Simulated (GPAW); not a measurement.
The system is SnO.

```xyz
4
Lattice="3.8137 0.0000 0.0000 0.0000 3.8137 0.0000 0.0000 0.0000 4.8869" Properties=species:S:1:pos:R:3 pbc="T T T"
Sn    1.9068    0.0000    3.7367
Sn    0.0000    1.9068    1.1503
O     0.0000    0.0000    0.0000
O     1.9068    1.9068    0.0000
```

The cell is a database's computed one.

| Quantity | Value |
| --- | --- |
| Program | GPAW 26.7.0 |
| Task | relaxation of cell and atoms |
| Functional | PBEsol |
| Dispersion | D4 |
| Potentials or basis | PAW data sets generated in the run's folder for this functional |
| Cutoff | 800 eV |
| Basis | pw |
| k mesh | 5 × 5 × 4 |
| Occupations | fermi-dirac, width 0.05 eV |
| Spin | no spin polarisation |

At the start: pressure -2.5 GPa; volume 17.77 Å³/atom.

Task: Where does the relaxation end?

Result: Over 12 steps the energy falls by 11.0 meV/atom and the volume is 16.38 Å³/atom (-7.8 %); space group P4/nmm (No. 129, to 0.05 Å).

Step by step:
```csv
step,energy change (eV),largest force (eV/Å),pressure (GPa),volume (Å³)
1,0.0000,0.0190,-2.52,71.08
2,-0.0031,0.0542,-2.27,70.86
3,-0.0195,0.3368,0.23,68.65
4,-0.0224,0.2976,0.35,68.30
5,-0.0291,0.0297,0.11,67.20
6,-0.0298,0.0289,-0.02,67.01
7,-0.0315,0.1158,-0.21,66.65
8,-0.0345,0.1985,-0.38,66.15
9,-0.0392,0.2262,-0.49,65.59
10,-0.0425,0.1428,-0.35,65.37
11,-0.0438,0.0405,-0.11,65.45
12,-0.0440,0.0023,-0.01,65.52
```

Final structure:
```xyz
4
Lattice="3.7720 0.0000 0.0000 0.0000 3.7720 0.0000 0.0000 0.0000 4.6050" Properties=species:S:1:pos:R:3 pbc="T T T"
Sn    1.8860    0.0000    3.4514
Sn    0.0000    1.8860    1.1537
O     0.0000    0.0000    0.0000
O     1.8860    1.8860    0.0000
```

Caveat: the real-space grid changes only in steps as the cell moves; pairwise dispersion overbinds metals, which lowers pressure and volume.

The PBEsol+D4 cell relaxation behind this (4 atoms in its input) took 6.2 min (wall time) on one thread of Arm Neoverse V1. The host was shared with other jobs, which can slow a run.
